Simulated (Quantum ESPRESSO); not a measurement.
**YGa2: single point with PBE**

Crystal: YGa2.

```xyz
3
Lattice="4.2170 0.0000 0.0000 -2.1085 3.6520 0.0000 0.0000 0.0000 4.1110" Properties=species:S:1:pos:R:3 pbc="T T T"
Y     0.0500    0.0019   -0.0112
Ga    2.1106    1.2410    2.0337
Ga    0.0224    2.4507    2.0610
```

The cell isn't the ideal one: atoms moved at random, drawn with an rms of 0.05 Å.

```yaml
Program: Quantum ESPRESSO 7.5
Task: single point
Functional: PBE
Potentials_or_basis: SSSP 1.3 efficiency PBE
Cutoff: 952 eV
Density_cutoff: 7619 eV
k_mesh: 7 × 7 × 7
Occupations: fermi-dirac, width 0.05 eV
Spin: no spin polarisation
Mixing_beta: 0.5
Most_SCF_iterations: 120
SCF_threshold: 6e-10 Ry
```

The pressure is 0.0 GPa, the largest force is 0.290 eV/Å and the band gap on the k mesh is none (metal or under the smearing width).

Forces on the atoms (eV/Å):
```
Y   -0.162  0.076  0.013
Ga   0.268 -0.109 -0.006
Ga  -0.106  0.033 -0.007
```

Stress tensor (GPa, compression positive):
```
 0.13 -0.33 -0.01
-0.33 -0.13  0.01
-0.01  0.01 -0.03
```

Levels at points of the mesh, in eV from the Fermi level:
```tsv
k point	band 16	band 17	band 18	band 19	band 20	band 21	band 22	band 23
(0.00, 0.00, 0.00)	-0.88	-0.81	-0.16	-0.04	1.11	2.97	2.99	3.73
```

Wall time 15 min on 1 thread of Arm Neoverse V1 (shared host), peak memory 0.66 GiB.
